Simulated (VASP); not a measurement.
# Mg3ZnO4 (Pm-3m) in VASP: single point with PBEsol

Aim: the single point of Mg3ZnO4 with PBEsol.

Program: VASP 6.6.1. These are calculated values, not measurements. Logs are shortened: lines on timing, memory, paths and dates and some standing lists are left out, and cuts for length are marked.

## (1) Starting point

It takes space group Pm-3m (No. 221, cubic). The conventional cell has a = 4.280 Å, b = 4.280 Å, c = 4.280 Å, α = 90.00°, β = 90.00°, γ = 90.00°. Mg (site symmetry 4/mmm) has 6 O at 2.14 Å as nearest neighbours. Zn (site symmetry m-3m) is surrounded by 6 O at 2.14 Å. Around O (site symmetry 4/mmm) lie 4 Mg at 2.14 Å and 2 Zn at 2.14 Å. Around O (site symmetry m-3m) lie 6 Mg at 2.14 Å.

The cell comes from a database or a generator and needn't be the stable form of this composition.

## (2) Single point, PBEsol

Contents of INCAR:

```
SYSTEM = Mg3ZnO4
PREC = Accurate ; ENCUT = 520
EDIFF = 1E-7 ; ISMEAR = 0
SIGMA = 0.01 ; LREAL = .False.
LASPH = .True. ; NELM = 100
ALGO = Normal ; ISIF = 2
LWAVE = .False. ; LCHARG = .False.
GGA = PS ; NBANDS = 31
```

Contents of KPOINTS:

```
regular mesh
0
Gamma
  4 4 4
  0 0 0
```

Contents of POSCAR:

```
Mg3ZnO4
1.0
    4.2800780000      0.0000000000      0.0000000000
    0.0000000000      4.2800780000      0.0000000000
    0.0000000000      0.0000000000      4.2800780000
Mg Zn O
3 1 4
Direct
    0.0000000000      0.5000000000      0.5000000000
    0.5000000000      0.0000000000      0.5000000000
    0.5000000000      0.5000000000      0.0000000000
    0.0000000000      0.0000000000      0.0000000000
    0.5000000000      0.0000000000      0.0000000000
    0.5000000000      0.5000000000      0.5000000000
    0.0000000000      0.0000000000      0.5000000000
    0.0000000000      0.5000000000      0.0000000000
```

Potentials or basis: VASP PAW PBE potentials, release 64 (Mg, Zn, O).

Command:

```console
cat potpaw_PBE.64/Mg/POTCAR potpaw_PBE.64/Zn/POTCAR potpaw_PBE.64/O/POTCAR > POTCAR
mpirun -np 1 vasp_std > vasp.out
```

OUTCAR:

```text
SYSTEM = Mg3ZnO4
   PREC = Accurate
   ENCUT = 520
   EDIFF = 1E-7
   ISMEAR = 0
   LREAL = .False.
   LASPH = .True.
   NELM = 100
   ISIF = 2
   GGA = PS

 ion  position               nearest neighbor table
   1  0.000  0.500  0.500-   6 2.14   7 2.14   8 2.14   8 2.14   7 2.14   6 2.14   3 3.03   4 3.03
                             2 3.03   2 3.03   4 3.03   3 3.03   4 3.03   2 3.03   3 3.03   4 3.03
   2  0.500  0.000  0.500-   5 2.14   6 2.14   7 2.14   5 2.14   6 2.14   7 2.14   3 3.03   4 3.03
                             1 3.03   1 3.03   3 3.03   3 3.03   3 3.03   1 3.03   4 3.03   4 3.03
   3  0.500  0.500  0.000-   5 2.14   6 2.14   8 2.14   6 2.14   5 2.14   8 2.14   1 3.03   2 3.03
                             1 3.03   2 3.03   4 3.03   2 3.03   2 3.03   1 3.03   4 3.03   4 3.03
   4  0.000  0.000  0.000-   5 2.14   7 2.14   8 2.14   7 2.14   8 2.14   5 2.14   1 3.03   2 3.03
                             1 3.03   1 3.03   3 3.03   2 3.03   1 3.03   2 3.03   3 3.03   3 3.03
   5  0.500  0.000  0.000-   2 2.14   3 2.14   4 2.14   2 2.14   3 2.14   4 2.14
   6  0.500  0.500  0.500-   1 2.14   2 2.14   3 2.14   3 2.14   2 2.14   1 2.14
   7  0.000  0.000  0.500-   1 2.14   2 2.14   4 2.14   4 2.14   1 2.14   2 2.14
   8  0.000  0.500  0.000-   1 2.14   3 2.14   4 2.14   1 2.14   4 2.14   3 2.14

  LATTYP: Found a simple cubic cell.
 ALAT       =     4.2800780000

  Lattice vectors:

 A1 = (   4.2800780000,   0.0000000000,   0.0000000000)
 A2 = (   0.0000000000,   4.2800780000,   0.0000000000)
 A3 = (   0.0000000000,   0.0000000000,   4.2800780000)

Analysis of symmetry for initial positions (statically):
=====================================================================
 Subroutine PRICEL returns:
 Original cell was already a primitive cell.

 Routine SETGRP: Setting up the symmetry group for a
 simple cubic supercell.

 Subroutine GETGRP returns: Found 48 space group operations
 (whereof 48 operations were pure point group operations)
 out of a pool of 48 trial point group operations.

The static configuration has the point symmetry O_h .

Analysis of symmetry for dynamics (positions and initial velocities):
=====================================================================
 Subroutine PRICEL returns:
 Original cell was already a primitive cell.

 Routine SETGRP: Setting up the symmetry group for a
 simple cubic supercell.

 Subroutine GETGRP returns: Found 48 space group operations
 (whereof 48 operations were pure point group operations)
 out of a pool of 48 trial point group operations.

The dynamic configuration has the point symmetry O_h .

 Subroutine INISYM returns: Found 48 space group operations
 (whereof 48 operations are pure point group operations),
 and found     1 'primitive' translations

----------------------------------------------------------------------------------------

                                     Primitive cell

  volume of cell :      78.4070

  direct lattice vectors                    reciprocal lattice vectors
     4.280078000  0.000000000  0.000000000     0.233640602  0.000000000  0.000000000
     0.000000000  4.280078000  0.000000000     0.000000000  0.233640602  0.000000000
     0.000000000  0.000000000  4.280078000     0.000000000  0.000000000  0.233640602

  length of vectors
     4.280078000  4.280078000  4.280078000     0.233640602  0.233640602  0.233640602

  position of ions in fractional coordinates (direct lattice)
     0.000000000  0.500000000  0.500000000
     0.500000000  0.000000000  0.500000000
     0.500000000  0.500000000  0.000000000
     0.000000000  0.000000000  0.000000000
     0.500000000  0.000000000  0.000000000
     0.500000000  0.500000000  0.500000000
     0.000000000  0.000000000  0.500000000
     0.000000000  0.500000000  0.000000000

  ion indices of the primitive-cell ions
   primitive index   ion index
                 1           1
                 2           2
                 3           3
                 4           4
                 5           5
                 6           6
                 7           7
                 8           8

----------------------------------------------------------------------------------------

 KPOINTS: regular mesh

Automatic generation of k-mesh.
 Grid dimensions read from file:
 generate k-points for:    4    4    4

 Generating k-lattice:

  Cartesian coordinates                     Fractional coordinates (reciprocal lattice)
     0.058410150  0.000000000  0.000000000     0.250000000  0.000000000  0.000000000
     0.000000000  0.058410150  0.000000000     0.000000000  0.250000000  0.000000000
     0.000000000  0.000000000  0.058410150     0.000000000  0.000000000  0.250000000

  Length of vectors
     0.058410150  0.058410150  0.058410150

  Shift w.r.t. Gamma in fractional coordinates (k-lattice)
     0.000000000  0.000000000  0.000000000

 Subroutine IBZKPT returns following result:
 ===========================================

 Found     10 irreducible k-points:

 Following reciprocal coordinates:
            Coordinates               Weight
  0.000000  0.000000  0.000000      1.000000
  0.250000  0.000000  0.000000      6.000000
  0.500000  0.000000  0.000000      3.000000
  0.250000  0.250000  0.000000     12.000000
  0.500000  0.250000  0.000000     12.000000
  0.500000  0.500000  0.000000      3.000000
  0.250000  0.250000  0.250000      8.000000
  0.500000  0.250000  0.250000     12.000000
  0.500000  0.500000  0.250000      6.000000
  0.500000  0.500000  0.500000      1.000000
   k-points           NKPTS =     10   k-points in BZ     NKDIM =     10   number of bands    NBANDS=     31
   number of dos      NEDOS =    301   number of ions     NIONS =      8
   total plane-waves  NPLWV =  32768
   dimension x,y,z NGX =    32 NGY =   32 NGZ =   32
   dimension x,y,z NGXF=    64 NGYF=   64 NGZF=   64
   ions per type =               3   1   4
   NGX,Y,Z   is equivalent  to a cutoff of  12.43, 12.43, 12.43 a.u.
   NGXF,Y,Z  is equivalent  to a cutoff of  24.86, 24.86, 24.86 a.u.
 SYSTEM =  Mg3ZnO4
   PREC   = accura    normal or accurate (medium, high low for compatibility)
   ISTART =      0    job   : 0-new  1-cont  2-samecut
   ICHARG =      2    charge: 1-file 2-atom 10-const
   ISPIN  =      1    spin polarized calculation?
   LNONCOLLINEAR =      F non collinear calculations
   LSORBIT =      F    spin-orbit coupling
   LASPH  =      T    aspherical Exc in radial PAW
   ENCUT  =  520.0 eV  38.22 Ry    6.18 a.u.   7.96  7.96  7.96*2*pi/ulx,y,z
   NELM   =    100;   NELMIN=  2; NELMDL= -5     # of ELM steps
   EDIFF  = 0.1E-06   stopping-criterion for ELM
   LREAL  =      F    real-space projection
   EDIFFG = 0.1E-05   stopping-criterion for IOM
   NSW    =      0    number of steps for IOM
   IBRION =     -1    ionic relax: 0-MD 1-quasi-New 2-CG
   NFREE  =      0    steps in history (QN), initial steepest desc. (CG)
   ISIF   =      2    stress and relaxation
   ISYM   =      2    0-nonsym 1-usesym 2-fastsym
   POTIM  = 0.5000    time-step for ionic-motion
   TEBEG  =    0.0;   TEEND  =   0.0 temperature during run
   PSTRESS=    0.0 pullay stress
   NELECT =      42.0000    total number of electrons
   NUPDOWN=      -1.0000    fix difference up-down
   EMIN   =  10.00;   EMAX   =-10.00  energy-range for DOS
   EFERMI =   0.00;   METHOD = LEGACY
   ISMEAR =     0;   SIGMA  =   0.01  broadening in eV -4-tet -1-fermi 0-gaus
   EFERMI_NEDOS =   21; number of points for ismear=-14 and -15
   IALGO  =     38    algorithm
   IMIX   =      4    mixing-type and parameters
     AMIX     =   0.40;   BMIX     =  1.00
     AMIX_MAG =   1.60;   BMIX_MAG =  1.00
  volume/ion in A,a.u.               =       9.80        66.14
  Fermi-wavevector in a.u.,A,eV,Ry     =   1.329555  2.512494 24.051236  1.767716
  Thomas-Fermi vector in A             =   2.458708
   LORBIT       =      0    0 simple, 1 ext, 2 COOP (PROOUT), +10 PAW based schemes
   GGA     = PS    functional components
   LHFCALC =     F    Hartree Fock is set to
   AEXX    =    0.0000 exact exchange contribution
   IVDW    =     0    specifies the selected vdW correction
   LEPSILON=     F    determine dielectric tensor
   LRPA    =     F    only Hartree local field effects (RPA)
 non-spin polarized calculation
 Gauss-broadening in eV      SIGMA  =   0.01
  energy-cutoff  :      520.00
  volume of cell :       78.41
 maximum number of plane-waves:      2176
 NGX is ok and might be reduce to    32
   NGX = 15   NGY = 15   NGZ = 15

 number of electron      42.0000012 magnetization

 Free energy of the ion-electron system (eV)
  ---------------------------------------------------
  ext. energy  EPLUGINS =         0.00000000
  ---------------------------------------------------
  free energy    TOTEN  =       -47.02308165 eV

  energy without entropy =      -47.02308165  energy(sigma->0) =      -47.02308165

 E-fermi :   3.5023     XC(G=0): -11.4435

 val. band max:        3.3945246173   @ k =   0.5000   0.5000   0.5000
 cond. band min:       5.3980883990   @ k =   0.0000   0.0000   0.0000
 fundamental gap:      2.0035637817
 Fermi energy:         3.5022838325

 k-point     1 :       0.0000    0.0000    0.0000
  band No.  band energies     occupation
      1     -14.6880      2.00000
      2     -13.2635      2.00000
      3     -13.2635      2.00000
      4     -13.1173      2.00000
      5      -1.7172      2.00000
      6      -1.7172      2.00000
[... 23 lines left out ...]
     30      14.6219      0.00000
     31      14.6219      0.00000

 k-point     2 :       0.2500    0.0000    0.0000
  band No.  band energies     occupation
      1     -14.4803      2.00000
      2     -13.4416      2.00000
      3     -13.2407      2.00000
      4     -13.1162      2.00000
      5      -2.1349      2.00000
      6      -1.7629      2.00000
[... 264 lines left out ...]
 k-point    10 :       0.5000    0.5000    0.5000
  band No.  band energies     occupation
      1     -13.4713      2.00000
      2     -13.4713      2.00000
      3     -13.4713      2.00000
      4     -13.3039      2.00000
      5      -3.2451      2.00000
      6      -2.7042      2.00000
[... 23 lines left out ...]
     30      16.7876      0.00000
     31      16.7876      0.00000

------------------------ aborting loop because EDIFF is reached ----------------------------------------

  FORCE on cell =-STRESS in cart. coord.  units (eV):
  Direction    XX          YY          ZZ          XY          YZ          ZX
  --------------------------------------------------------------------------------------
  -------------------------------------------------------------------------------------
  Total       -2.7867272     -2.7867272     -2.7867272     -0.0000000      0.0000000     -0.0000000
  in kB      -56.9442644    -56.9442644    -56.9442644     -0.0000000      0.0000000     -0.0000000
  external PRESSURE =     -56.9442644 kB  Pullay stress =       0.0000000 kB

 VOLUME and BASIS-vectors are now :
 -----------------------------------------------------------------------------
  energy-cutoff  :      520.00
  volume of cell :       78.41
      direct lattice vectors                 reciprocal lattice vectors
     4.280078000  0.000000000  0.000000000     0.233640602  0.000000000  0.000000000
     0.000000000  4.280078000  0.000000000     0.000000000  0.233640602  0.000000000
     0.000000000  0.000000000  4.280078000     0.000000000  0.000000000  0.233640602

 POSITION                                       TOTAL-FORCE (eV/Angst)
 -----------------------------------------------------------------------------------
      0.00000      2.14004      2.14004         0.000000      0.000000      0.000000
      2.14004      0.00000      2.14004         0.000000      0.000000      0.000000
      2.14004      2.14004      0.00000         0.000000      0.000000      0.000000
      0.00000      0.00000      0.00000         0.000000      0.000000      0.000000
      2.14004      0.00000      0.00000         0.000000      0.000000      0.000000
      2.14004      2.14004      2.14004         0.000000      0.000000      0.000000
      0.00000      0.00000      2.14004         0.000000      0.000000      0.000000
      0.00000      2.14004      0.00000         0.000000      0.000000      0.000000
 -----------------------------------------------------------------------------------
    total drift:                                0.000000      0.000000     -0.000000

  FREE ENERGIE OF THE ION-ELECTRON SYSTEM (eV)
  ---------------------------------------------------
  free  energy   TOTEN  =       -47.0230816497 eV

  energy  without entropy=      -47.0230816497  energy(sigma->0) =      -47.02308165
```

Run time: 32 s. Hardware: 1 thread of AMD EPYC 7R13 (Zen 3), shared host; peak memory 0.15 GiB.

Results:

```yaml
Free_energy: -47.0231 eV
Pressure: -5.7 GPa
Band_gap_on_the_k_mesh: 2.00 eV, indirect (least direct gap 3.04 eV)
```

Levels at points of the mesh, in eV from the valence-band top:
| k point | band 19 | band 20 | band 21 | band 22 | band 23 | band 24 |
| --- | --- | --- | --- | --- | --- | --- |
| (0.00, 0.00, 0.00) | -1.04 | -1.04 | -1.04 | 2.00 | 5.73 | 8.47 |
| (0.50, 0.00, 0.00) | -1.86 | -1.54 | -1.54 | 5.29 | 6.48 | 8.96 |
| (0.50, 0.50, 0.00) | -1.60 | -1.60 | 0.00 | 7.04 | 7.51 | 7.51 |
| (0.50, 0.50, 0.50) | -1.40 | 0.00 | 0.00 | 6.00 | 6.00 | 6.00 |

Caveat: the PAW data sets were made with another functional, which shifts forces and pressure a little.
